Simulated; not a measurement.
A 5-atom cell of CsGeBr3 (Pm-3m) from a materials database, relaxed with r2SCAN. It is cubic, Pm-3m (No. 221); conventional cell a = 5.557 Å, 34.32 Å³ an atom. Cs is surrounded by 12 Br at 3.93 Å; Ge is surrounded by 6 Br at 2.78 Å; Br is surrounded by 2 Ge at 2.78 Å and 4 Cs at 3.93 Å.

The axes x, y and z are those of this cell:
```
Cs Ge Br
1.0
     5.55693    0.00000    0.00000
     0.00000    5.55693    0.00000
     0.00000    0.00000    5.55693
Cs Ge Br
1 1 3
Direct
  0.00000 0.00000 0.00000
  0.50000 0.50000 0.50000
  0.50000 0.50000 0.00000
  0.50000 0.00000 0.50000
  0.00000 0.50000 0.50000
```

Unstrained: With PBE the gap is 0.630 eV and direct, at R. With r2SCAN the gap is 0.749 eV and direct, at R. HSE06 gives a direct gap of 1.098 eV at R. Meshes: PBE 6×6×6, r2SCAN 6×6×6, HSE06 4×4×4. Strains are changes of length per length. After each strain the atoms were relaxed again with r2SCAN within the symmetry that the strain leaves, so tilts or polar shifts that break it weren't tested; points keep the names that they have in the unstrained zone. The values are computed, spin-unpolarised, and not measurements.

Question: Estimate what epitaxial +2.87 % in the xy plane, free normal strain -1.06 % does to the gap.

Answer: PBE: the gap goes from 0.630 to 0.732 eV (+0.102 eV). r2SCAN: the gap goes from 0.749 to 0.860 eV (+0.111 eV). HSE06: the gap goes from 1.098 to 1.225 eV (+0.127 eV). The r2SCAN energy rises by 11.4 meV an atom.

Question: Apply uniaxial +0.38 % along y, other directions held. How far does the gap move, against the unstrained cell?

Answer: PBE: the gap goes from 0.630 to 0.631 eV (+0.001 eV). r2SCAN: the gap goes from 0.749 to 0.749 eV (0.000 eV). HSE06: the gap goes from 1.098 to 1.100 eV (+0.002 eV). The r2SCAN energy rises by 0.2 meV an atom.

Question: Estimate what uniaxial -3.39 % along x, other directions held does to the gap.

Answer: PBE: the gap goes from 0.630 to 0.360 eV (-0.270 eV). r2SCAN: the gap goes from 0.749 to 0.461 eV (-0.288 eV). HSE06: the gap goes from 1.098 to 0.800 eV (-0.298 eV). The r2SCAN energy rises by 6.2 meV an atom.

Spin-orbit coupling is left out.

The meshes of the hybrids are coarse, so their gaps aren't converged to the digits shown.

Wall times with 5 atoms in the input: PBE single point (4 runs), 0.66 to 1.1 s each; r2SCAN single point (4 runs), 1.8 to 3 s each; HSE06 single point (4 runs), 25 to 35 s each. They ran on 4 threads of AMD EPYC 9R45 (Zen 5). Launch command: `dft run input.yaml --threads 4 --pin off --max-ram 4608MiB --backend cpu --events-out ev --progress --plain --runs-dir out`. The times give a sense of scale, and aren't a controlled comparison. The hosts were shared with other jobs. The program was a development build.
